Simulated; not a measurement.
# Does relaxation matter for the field gradients of BeP₂O₆?

Start: a computed structure from the Materials Project (it need not be an observed phase), taken as it stands.

```cif
data_BeP2O6
_symmetry_space_group_name_H-M 'C222_1'
_symmetry_Int_Tables_number 20
_cell_length_a 9.9459
_cell_length_b 10.1961
_cell_length_c 8.8660
_cell_angle_alpha 90.000
_cell_angle_beta 90.000
_cell_angle_gamma 90.000
loop_
_atom_site_label
_atom_site_type_symbol
_atom_site_symmetry_multiplicity
_atom_site_Wyckoff_symbol
_atom_site_fract_x
_atom_site_fract_y
_atom_site_fract_z
Be Be 8 c 0.2661 0.0936 0.7820
P5 P 4 a 0.9384 0.0000 0.5000
P6 P 8 c 0.3800 0.7288 0.9720
P10 P 4 b 0.5000 0.9067 0.7500
O13 O 8 c 0.5368 0.3854 0.5464
O14 O 8 c 0.6693 0.1906 0.5974
O15 O 8 c 0.6284 0.0210 0.2366
O17 O 8 c 0.7797 0.8233 0.1356
O22 O 8 c 0.8656 0.0306 0.6410
O24 O 8 c 0.5039 0.8084 0.6113
```

One atom of each set is listed; the run and its k-mesh use a cell of 36 atoms with edges of 7.12, 7.12, 8.87 Å.

Method: Kohn–Sham DFT, PBE, plane waves and PAW, scalar-relativistic, 420 eV cutoff, Γ-centred 3×3×3 k-points, Fermi–Dirac smearing 0.02 eV.

The largest force at the start is 0.93 eV/Å. Relaxing the ions at fixed cell moves them by 0.058 Å at most (atom 13, O) and 0.037 Å rms.

| site | moved (Å) | first shell before | first shell after | V_zz before (10²¹ V/m²) | η before |
| --- | --- | --- | --- | --- | --- |
| Be | 0.020 | 4 O at 1.59–1.62 Å | 4 O at 1.58–1.62 Å | 0.064 | 0.40 |
| P5 | 0.002 | 4 O at 1.48–1.58 Å | 4 O at 1.49–1.60 Å | -5.76 | 0.72 |
| P6 | 0.025 | 4 O at 1.47–1.59 Å | 4 O at 1.48–1.61 Å | -6.26 | 0.49 |
| P10 | 0.010 | 4 O at 1.48–1.59 Å | 4 O at 1.49–1.60 Å | -5.54 | 0.82 |
| O13 | 0.058 | 2 P at 1.57–1.58 Å, angle 140° | 2 P at 1.59–1.60 Å, angle 137° | 13.81 | 0.25 |
| O14 | 0.048 | 1 P at 1.47 Å, 1 Be at 1.59 Å, angle 173° | 1 P at 1.48 Å, 1 Be at 1.58 Å, angle 171° | 10.15 | 0.10 |
| O15 | 0.029 | 1 P at 1.48 Å, 1 Be at 1.62 Å, angle 154° | 1 P at 1.49 Å, 1 Be at 1.62 Å, angle 153° | 10.00 | 0.06 |
| O17 | 0.052 | 1 P at 1.48 Å, 1 Be at 1.62 Å, angle 154° | 1 P at 1.49 Å, 1 Be at 1.62 Å, angle 151° | 9.88 | 0.02 |
| O22 | 0.033 | 1 P at 1.48 Å, 1 Be at 1.61 Å, angle 147° | 1 P at 1.49 Å, 1 Be at 1.61 Å, angle 147° | 9.74 | 0.08 |
| O24 | 0.035 | 2 P at 1.59 Å, angle 134° | 2 P at 1.60–1.61 Å, angle 133° | 13.61 | 0.36 |

Q: How do the gradients change?

A: 

| site | V_zz after | η after | change of V_zz |
| --- | --- | --- | --- |
| Be | 0.054 | 0.23 | -0.01 |
| P5 | -5.50 | 0.69 | +0.26 |
| P6 | -5.98 | 0.49 | +0.28 |
| P10 | -5.45 | 0.77 | +0.09 |
| O13 | 13.67 | 0.33 | -0.14 |
| O14 | 10.48 | 0.10 | +0.33 |
| O15 | 10.41 | 0.03 | +0.41 |
| O17 | 10.20 | 0.02 | +0.32 |
| O22 | 10.23 | 0.12 | +0.49 |
| O24 | 13.65 | 0.41 | +0.04 |

The largest change of V_zz is on O22, from 9.74 to 10.23. In per cent, |V_zz| changes by -4 to -2 on P, -1 to +5 on O (all sites that start above 0.5).

Of two timed runs behind this (inputs of 36 atoms), the shorter took 71 s of wall time and the longer 3.9 min, on one thread of Intel Xeon at 2.7 GHz. Launch command: `dft run input.yaml --threads 1 --pin off --max-ram 3072MiB --backend cpu --events-out ev --progress --plain --runs-dir out`. The hosts were shared, and the program was a development build.
